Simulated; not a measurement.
Crystal: LuSi2Rh2.

```
CELL_PARAMETERS angstrom
-2.00250 2.00250 4.91500
2.00250 -2.00250 4.91500
2.00250 2.00250 -4.91500
ATOMIC_POSITIONS crystal
Lu 0.00000 0.00000 0.00000
Rh 0.25000 0.75000 0.50000
Rh 0.75000 0.25000 0.50000
Si 0.63800 0.63800 0.00000
Si 0.36200 0.36200 0.00000
```

```yaml
Program: an electronic-structure code
Task: relaxation of cell and atoms
Functional: revPBE
Dispersion: D4
Potentials_or_basis: built-in PAW
Cutoff: "420 eV (not typed: the program's choice for these potentials)"
k_mesh: 9 × 9 × 9
Occupations: fermi-dirac, width 0.05 eV
Spin: no spin polarisation
```

At the start: volume 15.77 Å³/atom.

**Question.** How do energy, volume and symmetry change on relaxing?

**Answer.** It ends after 6 steps and the volume is 15.49 Å³/atom (-1.8 %); space group I4/mmm (No. 139, to 0.05 Å).

The path:
```tsv
step	energy change (eV)	largest force (eV/Å)	volume (Å³)
1	0.0000	3.5624	78.84
2	-0.6696	0.1149	75.04
3	-0.6890	0.1570	79.31
4	-0.7165	0.0169	77.57
5	-0.7167	0.0060	77.45
6	-0.7160	0.0057	77.45
```

Final structure:
```
CELL_PARAMETERS angstrom
-1.98858 1.98858 4.89630
1.98858 -1.98858 4.89630
1.98858 1.98858 -4.89630
ATOMIC_POSITIONS crystal
Lu 0.00000 0.00000 0.00000
Rh 0.25000 0.75000 0.50000
Rh 0.75000 0.25000 0.50000
Si 0.61895 0.61895 0.00000
Si 0.38105 0.38105 0.00000
```

Caveat: the plane-wave basis is chosen anew once the cell has moved, so the energies of steps on either side of that aren't comparable; the PAW data sets come from PBE, with cores solved anew for the run's functional, which leaves a small shift of forces and pressure.

The revPBE+D4 cell relaxation behind this (5 atoms in its input) took 24 s (wall time) on 2 threads of AMD EPYC 9R14 (Zen 4), with a peak memory of 0.62 GiB. The command was `dft run input.yaml --threads 2 --pin off --max-ram 5632MiB --backend cpu --events-out ev --progress --plain --runs-dir out`. The host was shared, so the time is rough. The program was a development build.
